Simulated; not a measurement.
# YCo2Ge2 (I4/mmm): magnetic orders compared

Aim: at the geometry relaxed with parallel moments, start YCo2Ge2 (I4/mmm) in several magnetic orders and compare their energies.

Method: DFT PBE, scalar-relativistic, plane waves, PAW.

**1. The system as given**

The structure is tetragonal, space group I4/mmm (No. 139). The conventional cell has a = 3.954 Å, b = 3.954 Å, c = 10.154 Å, α = 90.00°, β = 90.00°, γ = 90.00°. Y (site symmetry 4/mmm) has 8 Ge at 3.08 Å and 8 Co at 3.22 Å as nearest neighbours. Around Co (site symmetry -4m2) lie 4 Ge at 2.33 Å. Around Ge (site symmetry 4mm) lie 4 Co at 2.33 Å and 1 Ge at 2.60 Å.

Coordinates:

```cif
data_structure
_symmetry_space_group_name_H-M 'I4/mmm'
_symmetry_Int_Tables_number 139
_cell_length_a 3.9540
_cell_length_b 3.9540
_cell_length_c 10.1537
_cell_angle_alpha 90.000
_cell_angle_beta 90.000
_cell_angle_gamma 90.000
_cell_volume 158.74
loop_
_atom_site_label
_atom_site_type_symbol
_atom_site_symmetry_multiplicity
_atom_site_Wyckoff_symbol
_atom_site_fract_x
_atom_site_fract_y
_atom_site_fract_z
_atom_site_occupancy
Y1 Y 2 a 0.00000 0.00000 0.00000 1
Co1 Co 4 d 0.00000 0.50000 0.25000 1
Ge1 Ge 4 e 0.50000 0.50000 0.12790 1
```

This cell comes from an earlier session at PBE: 15.874 Å³/atom at 0.01 GPa, on a 14×14×14 mesh.

**2. Antiferromagnetic, in the cell as typed**

Contents of input.yaml:

```yaml
crystal:
  lattice:
    - [-1.9769992, 1.9769992, 5.0768420102]
    - [1.9769992, -1.9769992, 5.0768420102]
    - [1.9769992, 1.9769992, -5.0768420102]
  atoms:
    - { symbol: "Y", position: [0.0, 0.0, 0.0] }
    - { symbol: Co, position: [0.75, 0.25, 0.5], spin: 1.5 }
    - { symbol: Co, position: [0.25, 0.75, 0.5], spin: -1.5 }
    - { symbol: Ge, position: [0.6278953644, 0.6278953644, 0.0] }
    - { symbol: Ge, position: [0.3721046356, 0.3721046356, 0.0] }
basis:
  ecutwfc: 420
  ecutrho_ratio: 4
kpoints:
  mp_grid: { grid: [14, 14, 14] }
hamiltonian:
  xc: pbe
scf:
  occupations: { method: gaussian, width: 0.05 }
  lower_state_search: "off"
output:
  forces: true
  stress: true
  eigenvalues: true
  populations: true
magnetization:
  spin_polarized: true
```

Launch:

```console
> dft run input.yaml --threads 2 --pin off --max-ram 5120MiB --backend cpu --events-out ev --progress --plain --runs-dir out
```

Standard output (excerpt; [...] marks lines left out):

```text
Warning: RAYON_NUM_THREADS=2 ignored (pool sized by the plan → 2); use --threads N
[...]
Pseudopotentials: kind: paw
Pseudopotential: Y, paw, valence charge 11, recommended cutoff 420 eV (normal), Y.paw
Pseudopotential: Co, paw, valence charge 17, recommended cutoff 420 eV (normal), Co.paw
Pseudopotential: Ge, paw, valence charge 14, recommended cutoff 420 eV (normal), Ge.paw
Functional definition: PBE
[...]
Crystal: 5 atoms, lattice volume = 79.372 Å³
Basis set: ecut = 420 eV, 1573 PW (Γ), FFT grids on a1+a3, a2+a3, a3, exchange–correlation on 54×54×80 points (8 copies of the dense FFT grid, shifted against one another)
Bands: 46, of which v1, the nominal top of the filled ones, is band 37 counted from 1 (36 counted from 0)
Symmetry: 8 space group operations
Space group: I-4m2 (ITA 119), of the structure as read, at distance tolerance 4.3e-5 Å
Magnetic group: BNS 139.538 (UNI 1198), of the structure as read, at distance tolerance 4.3e-5 Å
k-points: 244 of 2744 (time reversal used)
[...]
Starting moments: Σ|m| = 3 μB on 2 of 5 sites
Starting magnetic order: antiferromagnet; an inversion exchanges its spin sublattices: spin-degenerate at every k-point
[...]
SCF iter   1: F=—  HF=-22694.034999 eV  |F-HF|=—  |Δ(HF+E_count)|=         —  Δρ=4.82e-2 (↑4.82e-2 ↓4.82e-2)  dr2=1.43e0  dr2_m=1.40e0  M=0.000 μB ∫|m|=1.670 μB  β_m=0.30  ethr=1.96e-3  ⟨swp⟩=1.4  Hψ=98245  notcnv=0
[...]
spin=Collinear: Kerker preconditioning applied to the charge; magnetization (m = ρ↑ − ρ↓) channel mixes plain (no charge-response kernel on spin).
[...]
WARN: the starting moments were not kept: the SCF closed with an absolute magnetisation of 4.6e-5 μB, where they sum to 3 μB in size (2 sites). That is at most 0.1 of that sum. Measured as dr2_m measures the in/out step, that magnetisation stands 2.1e-9 eV from none, at or under the [...]
SCF converged after 26 iterations
Magnetization: -0.0000 μB (36.5000 up, 36.5000 down)
Absolute magnetization: 0.0000 μB (∫|ρ↑−ρ↓|, with the PAW one-centre terms)
Spin contamination: 0.0000 ħ² per cell (⟨S²⟩ above its minimum at these occupations)
Per-site moments (μB) at R_I (Å): [(-1.0553961649654028e-7, 1.2716403797970983), (-2.306639804317856e-5, 0.9626073832227304), (-1.3760181726517092e-5, 0.9626073832227304), (5.301879801706493e-7, 0.9626073832227304), (5.301879797463389e-7, 0.9626073832227304)]
Free energy (F): -22693.998372 eV
[...]
E sigma→0 (E₀):  -22693.996220 eV
Entropy (-TS):   -0.004304 eV (-0.861 meV/atom)
Fermi energy:    14.425136 eV
[...]
--- Forces (eV/Å), atoms counted from 1 ---
  atom   1  Y      0.00000000     0.00000000     0.00000000
  atom   2  Co    -0.00000000     0.00000000     0.00000000
  atom   3  Co     0.00000000    -0.00000000     0.00000000
  atom   4  Ge    -0.00000000     0.00000000    -0.00037149
  atom   5  Ge     0.00000000     0.00000000     0.00037149
[...]
--- Stress (GPa, compression-positive) ---
        0.015126       0.000000       0.000000
        0.000000       0.015126       0.000000
        0.000000       0.000000      -0.006156
  P = ⅓ Tr σ = 0.0080 GPa (0.080 kbar)
--- Band table (eV; the first three rows and the last of 488) ---
[...]
--- Löwdin populations: 5 sites ---
  site symbol       q [e]    m [muB]
     0      Y     10.6173     0.0000
     1     Co     16.5490    -0.0000
     2     Co     16.5490    -0.0000
     3     Ge     14.4304     0.0000
     4     Ge     14.4304     0.0000
  spilling = 0.005808 (of n_electrons = 73.000000)
```

It took 8.6 min on 2 threads of Intel Xeon at 2.50GHz (Skylake/Cascade Lake), shared host; peak memory 1.3 GiB.

Read off: volume 15.874 Å³/atom, pressure 0.01 GPa, metallic, no moment left.

In this order, neighbours among magnetic atoms: 0 of 4 parallel, 4 of 4 parallel (shell by shell, nearest first).

**3. Ferromagnetic, larger cell**

Contents of input.yaml:

```yaml
crystal:
  lattice:
    - [3.9539983999, 0.0, 0.0]
    - [0.0, 3.9539983999, 0.0]
    - [0.0, 0.0, 10.1536840204]
  atoms:
    - { symbol: "Y", position: [0.0, 0.0, 0.0] }
    - { symbol: Co, position: [0.0, 0.5, 0.25], spin: 1.5 }
    - { symbol: Co, position: [0.5, 0.0, 0.25], spin: 1.5 }
    - { symbol: Ge, position: [0.0, 0.0, 0.6278953644] }
    - { symbol: Ge, position: [0.0, 0.0, 0.3721046356] }
    - { symbol: "Y", position: [0.5, 0.5, 0.5] }
    - { symbol: Co, position: [0.5, 1.0, 0.75], spin: 1.5 }
    - { symbol: Co, position: [1.0, 0.5, 0.75], spin: 1.5 }
    - { symbol: Ge, position: [0.5, 0.5, 1.1278953644] }
    - { symbol: Ge, position: [0.5, 0.5, 0.8721046356] }
basis:
  ecutwfc: 420
  ecutrho_ratio: 4
kpoints:
  mp_grid: { grid: [8, 8, 4] }
hamiltonian:
  xc: pbe
scf:
  occupations: { method: gaussian, width: 0.05 }
  lower_state_search: "off"
output:
  forces: true
  stress: true
  eigenvalues: true
  populations: true
magnetization:
  spin_polarized: true
```

Launch:

```console
> dft run input.yaml --threads 2 --pin off --max-ram 5120MiB --backend cpu --events-out ev --progress --plain --runs-dir out
```

Standard output (excerpt; [...] marks lines left out):

```text
Warning: RAYON_NUM_THREADS=2 ignored (pool sized by the plan → 2); use --threads N
[...]
[... 5 set-up lines as earlier in the session ...]
[...]
Crystal: 10 atoms, lattice volume = 158.744 Å³
Basis set: ecut = 420 eV, 3113 PW (Γ), exchange–correlation on 54×54×144 points (8 copies of the dense FFT grid, shifted against one another)
Bands: 92, of which v1, the nominal top of the filled ones, is band 73 counted from 1 (72 counted from 0)
Symmetry: 32 space group operations
Space group: I4/mmm (ITA 139), of the structure as read, at distance tolerance 5.4e-5 Å
Magnetic group: BNS 139.531 (UNI 1191), of the structure as read, at distance tolerance 5.4e-5 Å
k-points: 45 of 256
[...]
Starting moments: Σ|m| = 6 μB on 4 of 10 sites
[...]
WARN: the starting moments were not kept: the SCF closed with an absolute magnetisation of 1.0e-5 μB, where they sum to 6 μB in size (4 sites). That is at most 0.1 of that sum. Measured as dr2_m measures the in/out step, that magnetisation stands 2.8e-11 eV from none, at or under the [...]
  atom   1  Y      0.00000000     0.00000000     0.00000000
  atom   2  Co     0.00000000     0.00000000    -0.00000000
  atom   3  Co     0.00000000     0.00000000     0.00000000
  atom   4  Ge     0.00000000     0.00000000    -0.02687616
  atom   5  Ge    -0.00000000    -0.00000000     0.02687616
  atom   6  Y     -0.00000000     0.00000000     0.00000000
  atom   7  Co     0.00000000     0.00000000     0.00000000
  atom   8  Co     0.00000000     0.00000000     0.00000000
[...]
--- Stress (GPa, compression-positive) ---
       -0.066887       0.000000       0.000000
        0.000000      -0.066887       0.000000
        0.000000       0.000000       0.062375
  P = ⅓ Tr σ = -0.0238 GPa (-0.238 kbar)
--- Band table (eV; the first three rows and the last of 90) ---
[...]
--- Löwdin populations: 10 sites ---
  site symbol       q [e]    m [muB]
     0      Y     10.6186    -0.0000
     1     Co     16.5496    -0.0000
     2     Co     16.5496    -0.0000
     3     Ge     14.4295     0.0000
     4     Ge     14.4295     0.0000
     5      Y     10.6186    -0.0000
     6     Co     16.5496    -0.0000
     7     Co     16.5496    -0.0000
     8     Ge     14.4295     0.0000
     9     Ge     14.4295     0.0000
  spilling = 0.005796 (of n_electrons = 146.000000)
```

Run time: 2.8 min. Hardware: 2 threads of Intel Xeon at 2.50GHz (Skylake/Cascade Lake), shared host; peak memory 1.1 GiB.

Result: volume 15.874 Å³/atom, pressure -0.02 GPa, a metal on this mesh, no moment left.

**4. Antiferromagnetic, propagation vector (1, 1, 1)**

input.yaml: that of step 3 with these lines changed.

```diff
@@ -8,3 +8,3 @@
     - { symbol: Co, position: [0.0, 0.5, 0.25], spin: 1.5 }
-    - { symbol: Co, position: [0.5, 0.0, 0.25], spin: 1.5 }
+    - { symbol: Co, position: [0.5, 0.0, 0.25], spin: -1.5 }
     - { symbol: Ge, position: [0.0, 0.0, 0.6278953644] }
@@ -12,3 +12,3 @@
     - { symbol: "Y", position: [0.5, 0.5, 0.5] }
-    - { symbol: Co, position: [0.5, 1.0, 0.75], spin: 1.5 }
+    - { symbol: Co, position: [0.5, 1.0, 0.75], spin: -1.5 }
     - { symbol: Co, position: [1.0, 0.5, 0.75], spin: 1.5 }
```

Launch:

```console
> dft run input.yaml --threads 2 --pin off --max-ram 5120MiB --backend cpu --events-out ev --progress --plain --runs-dir out
```

Standard output (excerpt; [...] marks lines left out):

```text
Warning: RAYON_NUM_THREADS=2 ignored (pool sized by the plan → 2); use --threads N
[...]
[... 5 set-up lines as earlier in the session ...]
[...]
Crystal: 10 atoms, lattice volume = 158.744 Å³
Basis set: ecut = 420 eV, 3113 PW (Γ), exchange–correlation on 54×54×144 points (8 copies of the dense FFT grid, shifted against one another)
Bands: 92, of which v1, the nominal top of the filled ones, is band 73 counted from 1 (72 counted from 0)
Symmetry: 16 space group operations
Space group: P42/mmc (ITA 131), of the structure as read, at distance tolerance 5.4e-5 Å
Magnetic group: BNS 131.446 (UNI 1106), of the structure as read, at distance tolerance 5.4e-5 Å
k-points: 45 of 256
[...]
Starting moments: Σ|m| = 6 μB on 4 of 10 sites
[...]
WARN: the starting moments were not kept: the SCF closed with an absolute magnetisation of 4.1e-5 μB, where they sum to 6 μB in size (4 sites). That is at most 0.1 of that sum. Measured as dr2_m measures the in/out step, that magnetisation stands 1.0e-9 eV from none, at or under the [...]
  atom   1  Y      0.00000000     0.00000000     0.00000000
  atom   2  Co     0.00000000     0.00000000     0.00000000
  atom   3  Co     0.00000000     0.00000000    -0.00000000
  atom   4  Ge     0.00000000     0.00000000    -0.02688408
  atom   5  Ge     0.00000000     0.00000000     0.02688408
  atom   6  Y     -0.00000000     0.00000000     0.00000000
  atom   7  Co     0.00000000     0.00000000     0.00000000
  atom   8  Co     0.00000000     0.00000000     0.00000000
[...]
--- Stress (GPa, compression-positive) ---
       -0.066959       0.000000       0.000000
        0.000000      -0.066959       0.000000
        0.000000       0.000000       0.062367
  P = ⅓ Tr σ = -0.0239 GPa (-0.239 kbar)
--- Band table (eV; the first three rows and the last of 90) ---
[...]
--- Löwdin populations: 10 sites ---
  site symbol       q [e]    m [muB]
     0      Y     10.6186    -0.0000
     1     Co     16.5496    -0.0000
     2     Co     16.5496     0.0000
     3     Ge     14.4295     0.0000
     4     Ge     14.4295     0.0000
     5      Y     10.6186    -0.0000
     6     Co     16.5496     0.0000
     7     Co     16.5496    -0.0000
     8     Ge     14.4295     0.0000
     9     Ge     14.4295     0.0000
  spilling = 0.005796 (of n_electrons = 146.000000)
```

Run time: 3.4 min. Hardware: 2 threads of Intel Xeon at 2.50GHz (Skylake/Cascade Lake), shared host; peak memory 1.1 GiB.

In short: volume 15.874 Å³/atom, pressure -0.02 GPa, a metal on this mesh, no moment left.

In this order, neighbours among magnetic atoms: 0 of 4 parallel, 4 of 4 parallel (shell by shell, nearest first).

**5. Antiferromagnetic, propagation vector (1, 1, 1)**

input.yaml: that of step 4 with these lines changed.

```diff
@@ -8,3 +8,3 @@
     - { symbol: Co, position: [0.0, 0.5, 0.25], spin: 1.5 }
-    - { symbol: Co, position: [0.5, 0.0, 0.25], spin: -1.5 }
+    - { symbol: Co, position: [0.5, 0.0, 0.25], spin: 1.5 }
     - { symbol: Ge, position: [0.0, 0.0, 0.6278953644] }
@@ -13,3 +13,3 @@
     - { symbol: Co, position: [0.5, 1.0, 0.75], spin: -1.5 }
-    - { symbol: Co, position: [1.0, 0.5, 0.75], spin: 1.5 }
+    - { symbol: Co, position: [1.0, 0.5, 0.75], spin: -1.5 }
     - { symbol: Ge, position: [0.5, 0.5, 1.1278953644] }
```

Launch:

```console
> dft run input.yaml --threads 2 --pin off --max-ram 5120MiB --backend cpu --events-out ev --progress --plain --runs-dir out
```

Standard output (excerpt; [...] marks lines left out):

```text
Warning: RAYON_NUM_THREADS=2 ignored (pool sized by the plan → 2); use --threads N
[...]
[... 5 set-up lines as earlier in the session ...]
[...]
Crystal: 10 atoms, lattice volume = 158.744 Å³
Basis set: ecut = 420 eV, 3113 PW (Γ), exchange–correlation on 54×54×144 points (8 copies of the dense FFT grid, shifted against one another)
Bands: 92, of which v1, the nominal top of the filled ones, is band 73 counted from 1 (72 counted from 0)
[... 1 set-up line as earlier in the session ...]
Space group: P4/nmm (ITA 129), of the structure as read, at distance tolerance 5.4e-5 Å
Magnetic group: BNS 129.422 (UNI 1082), of the structure as read, at distance tolerance 5.4e-5 Å
k-points: 45 of 256
[...]
Starting moments: Σ|m| = 6 μB on 4 of 10 sites
[...]
WARN: the starting moments were not kept: the SCF closed with an absolute magnetisation of 1.1e-4 μB, where they sum to 6 μB in size (4 sites). That is at most 0.1 of that sum. Measured as dr2_m measures the in/out step, that magnetisation stands 6.9e-9 eV from none, at or under the [...]
  atom   1  Y      0.00000000     0.00000000     0.00004255
  atom   2  Co     0.00000000     0.00000000    -0.00000000
  atom   3  Co     0.00000000     0.00000000    -0.00000000
  atom   4  Ge     0.00000000     0.00000000    -0.02692006
  atom   5  Ge     0.00000000     0.00000000     0.02690009
  atom   6  Y     -0.00000000     0.00000000    -0.00004255
  atom   7  Co     0.00000000     0.00000000     0.00000000
  atom   8  Co     0.00000000     0.00000000     0.00000000
[...]
--- Stress (GPa, compression-positive) ---
       -0.067176       0.000000       0.000000
        0.000000      -0.067176       0.000000
        0.000000       0.000000       0.062306
  P = ⅓ Tr σ = -0.0240 GPa (-0.240 kbar)
--- Band table (eV; the first three rows and the last of 90) ---
[...]
--- Löwdin populations: 10 sites ---
  site symbol       q [e]    m [muB]
     0      Y     10.6186     0.0000
     1     Co     16.5496     0.0000
     2     Co     16.5496     0.0000
     3     Ge     14.4295     0.0000
     4     Ge     14.4295    -0.0000
     5      Y     10.6186     0.0000
     6     Co     16.5496     0.0000
     7     Co     16.5496     0.0000
     8     Ge     14.4295    -0.0000
     9     Ge     14.4295     0.0000
  spilling = 0.005796 (of n_electrons = 146.000000)
```

Run time: 4.2 min. Hardware: 2 threads of Intel Xeon at 2.50GHz (Skylake/Cascade Lake), shared host; peak memory 1.1 GiB.

Result: volume 15.874 Å³/atom, pressure -0.02 GPa, a metal on this mesh, no moment left.

In this order, neighbours among magnetic atoms: 4 of 4 parallel, 4 of 4 parallel (shell by shell, nearest first).

**6. Ferromagnetic, larger cell**

Contents of input.yaml:

```yaml
crystal:
  lattice:
    - [1.9769992, -1.9769992, -5.0768420102]
    - [1.9769992, -1.9769992, 5.0768420102]
    - [-3.9539983999, -3.9539983999, 0.0]
  atoms:
    - { symbol: "Y", position: [0.0, 0.0, 0.0] }
    - { symbol: Co, position: [-0.5, 0.0, -0.25], spin: 1.5 }
    - { symbol: Co, position: [0.0, 0.5, -0.25], spin: 1.5 }
    - { symbol: Ge, position: [-0.6278953644, 0.6278953644, 0.0] }
    - { symbol: Ge, position: [-0.3721046356, 0.3721046356, 0.0] }
    - { symbol: "Y", position: [0.5, 0.5, 0.5] }
    - { symbol: Co, position: [0.0, 0.5, 0.25], spin: 1.5 }
    - { symbol: Co, position: [0.5, 1.0, 0.25], spin: 1.5 }
    - { symbol: Ge, position: [-0.1278953644, 1.1278953644, 0.5] }
    - { symbol: Ge, position: [0.1278953644, 0.8721046356, 0.5] }
basis:
  ecutwfc: 420
  ecutrho_ratio: 4
kpoints:
  mp_grid: { grid: [6, 6, 6] }
hamiltonian:
  xc: pbe
scf:
  occupations: { method: gaussian, width: 0.05 }
  lower_state_search: "off"
output:
  forces: true
  stress: true
  eigenvalues: true
  populations: true
magnetization:
  spin_polarized: true
```

Launch:

```console
> dft run input.yaml --threads 2 --pin off --max-ram 5120MiB --backend cpu --events-out ev --progress --plain --runs-dir out
```

Standard output (excerpt; [...] marks lines left out):

```text
Warning: RAYON_NUM_THREADS=2 ignored (pool sized by the plan → 2); use --threads N
[...]
[... 5 set-up lines as earlier in the session ...]
[...]
Crystal: 10 atoms, lattice volume = 158.744 Å³
Basis set: ecut = 420 eV, 3111 PW (Γ), exchange–correlation on 80×80×80 points (8 copies of the dense FFT grid, shifted against one another)
Bands: 92, of which v1, the nominal top of the filled ones, is band 73 counted from 1 (72 counted from 0)
[... 2 set-up lines as earlier in the session ...]
Magnetic group: BNS 139.531 (UNI 1191), of the structure as read, at distance tolerance 5.4e-5 Å
k-points: 52 of 216
[...]
Starting moments: Σ|m| = 6 μB on 4 of 10 sites
[...]
WARN: the starting moments were not kept: the SCF closed with an absolute magnetisation of 1.8e-5 μB, where they sum to 6 μB in size (4 sites). That is at most 0.1 of that sum. Measured as dr2_m measures the in/out step, that magnetisation stands 9.9e-11 eV from none, at or under the [...]
  atom   1  Y     -0.00000000    -0.00000000     0.00000000
  atom   2  Co     0.00000000    -0.00000000     0.00000000
  atom   3  Co     0.00000000     0.00000000     0.00000000
  atom   4  Ge     0.00000000     0.00000000    -0.00861425
  atom   5  Ge    -0.00000000     0.00000000     0.00861425
  atom   6  Y     -0.00000000    -0.00000000     0.00000000
  atom   7  Co     0.00000000    -0.00000000     0.00000000
  atom   8  Co     0.00000000     0.00000000     0.00000000
[...]
--- Stress (GPa, compression-positive) ---
        0.010512      -0.005739       0.000000
       -0.005739       0.010512      -0.000000
        0.000000       0.000000      -0.097741
  P = ⅓ Tr σ = -0.0256 GPa (-0.256 kbar)
--- Band table (eV; the first three rows and the last of 104) ---
[...]
--- Löwdin populations: 10 sites ---
  site symbol       q [e]    m [muB]
     0      Y     10.6169    -0.0000
     1     Co     16.5498     0.0000
     2     Co     16.5498     0.0000
     3     Ge     14.4299    -0.0000
     4     Ge     14.4299    -0.0000
     5      Y     10.6169    -0.0000
     6     Co     16.5498     0.0000
     7     Co     16.5498     0.0000
     8     Ge     14.4299    -0.0000
     9     Ge     14.4299    -0.0000
  spilling = 0.005805 (of n_electrons = 146.000000)
```

Run time: 4.2 min. Hardware: 2 threads of Intel Xeon at 2.50GHz (Skylake/Cascade Lake), shared host; peak memory 1.2 GiB.

This gives: volume 15.874 Å³/atom, pressure -0.03 GPa, no gap, no moment left.

(Continued in part 2 of 2.)
